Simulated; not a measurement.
Crystal: MgAu.

```
CELL_PARAMETERS angstrom
3.25900 0.00000 0.00000
0.00000 3.25900 0.00000
0.00000 0.00000 3.25900
ATOMIC_POSITIONS crystal
Au 0.00000 0.00000 0.00000
Mg 0.50000 0.50000 0.50000
```

```yaml
Program: an electronic-structure code
Task: relaxation of cell and atoms
Functional: revPBE
Potentials_or_basis: built-in PAW
Cutoff: "420 eV (not typed: the program's choice for these potentials)"
k_mesh: 8 × 8 × 8
Occupations: fermi-dirac, width 0.05 eV
Spin: no spin polarisation
```

At the start: volume 17.31 Å³/atom.

Q: How do energy, volume and symmetry change on relaxing?

A: It ends after 5 steps and the volume is 18.60 Å³/atom (+7.5 %); space group Pm-3m (No. 221, to 0.05 Å).

The path:
```csv
step,energy change (eV),largest force (eV/Å),volume (Å³)
1,0.0000,0.0000,34.61
2,-0.0332,0.0000,38.78
3,-0.0472,0.0000,37.42
4,-0.0475,0.0000,37.20
5,-0.0479,0.0000,37.20
```

Final structure:
```
Au Mg
1.0
     3.33820    0.00000    0.00000
     0.00000    3.33820    0.00000
     0.00000    0.00000    3.33820
Au Mg
1 1
Cartesian
  0.0000 0.0000 0.0000
  1.6691 1.6691 1.6691
```

Caveat: the plane-wave basis is chosen anew once the cell has moved, so the energies of steps on either side of that aren't comparable; the PAW data sets come from PBE, with cores solved anew for the run's functional, which leaves a small shift of forces and pressure.

Timing: the revPBE cell relaxation behind this (2 atoms in its input) took 4.5 s (wall time) on 2 threads of Arm Neoverse V1, with a peak memory of 0.3 GiB. The command was `dft run input.yaml --threads 2 --pin off --max-ram 5632MiB --backend cpu --events-out ev --progress --plain --runs-dir out`. The host was shared, so the time is rough. The program was a development build.
